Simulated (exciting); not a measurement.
TlI, 2 atoms in the cell. It takes space group Pm-3m (No. 221, cubic). The conventional cell has a = 4.198 Å, b = 4.198 Å, c = 4.198 Å, α = 90.00°, β = 90.00°, γ = 90.00°. Around Tl (site symmetry m-3m) lie 8 I at 3.64 Å. I (site symmetry m-3m) is surrounded by 8 Tl at 3.64 Å. 

* Program: exciting sodium
* Task: optical spectrum
* Functional: RPBE
* Potentials or basis: all-electron LAPW+lo, shipped species files, valence relativity iora*
* rgkmax: 7.5
* k mesh: 6 × 6 × 6, shifted
* Occupations: gaussian, width 0.05 eV
* Spin: no spin polarisation
* outputlevel: high
* Top of the spectrum (Ha): 1 Ha
* Broadening (Ha): 0.02 Ha
* gmaxvr (cutoff of density and potential): 14 1/bohr
* lmaxapw (and lmaxmat): 10
* lmaxvr: 8
* nempty: 28
* Valence relativity: iora*
* epsengy: 1e-06 Ha
* epspot: 1e-06 Ha
* maxscl: 80
* Muffin-tin radii: Tl 2.3, I 2.3 bohr

Potentials or basis: all-electron LAPW+lo, shipped species files, valence relativity iora*.

Command:

```bash
$ OMP_NUM_THREADS=1 exciting_smp
```

Hardware: 1 thread of Intel(R) Xeon(R) Platinum 8488C (Sapphire Rapids), on a shared host.

**Question.** Estimate the wall time of this run.

**Answer.** Wall time 51 s on 1 thread of Intel(R) Xeon(R) Platinum 8488C (Sapphire Rapids) (shared host), peak memory 0.44 GiB. Counts: scf iterations 18, plane waves 301.
